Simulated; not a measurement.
Compressing Ti5Ge3: a fit and a missing row

Ti5Ge3, P6_3/mcm, a = 7.583 Å, c = 5.218 Å. The structure is a COD entry; whether it is the stable form wasn't checked. The program: PBE, PAW, 420 eV, Γ-centred 6×6×8 mesh on 16 atoms, Gaussian smearing 0.10 eV; no spin polarisation. Shape and atoms are relaxed at each volume; pressure is positive in compression.

| V (Å³/atom) | P (GPa) |
| --- | --- |
| 14.292 | ? |
| 14.779 | 14.92 |
| 15.266 | 9.14 |
| 15.754 | 4.20 |
| 16.241 | -0.01 |
| 16.728 | -3.59 |
| 17.215 | -6.64 |
| 17.865 | -9.99 |

**Question.** Take V0 = 16.241 Å³/atom, count pressures from its P0 = -0.01 GPa, fit the third-order Birch–Murnaghan form to the other rows, and predict the missing pressure.

**Answer.** With the Eulerian strain f = ½[(V0/V)^(2/3) − 1] and y = (P − P0)/[3f(1 + 2f)^(5/2)], the form is the line y = B0 + 1.5 B0 (B0′ − 4) f. Rows (f, y): 0.03245, 131.1; 0.02107, 130.6; 0.01025, 130.1; -0.00975, 128.6; -0.01904, 127.9; -0.03078, 126.7. Means f = 0.0007000, y = 129.17; Σ(Δf)² = 0.003004, ΣΔfΔy = 0.2081; the slope is their ratio. y = 129.1 + 69.26 f GPa, so B0 = 129.1 GPa and B0′ = 4 + 2 × (69.26)/(3 × 129.1) = 4.36. At V = 14.292, f = 0.04448, y = 132.18 and P = 21.82 GPa. The run gave 21.69 GPa, so the fit is 0.13 GPa too high, a small miss on the scale of the series.

Cost: 8 runs of about 72 core-minutes in all, on Intel Xeon Processor @ 2.70GHz (shared hosts).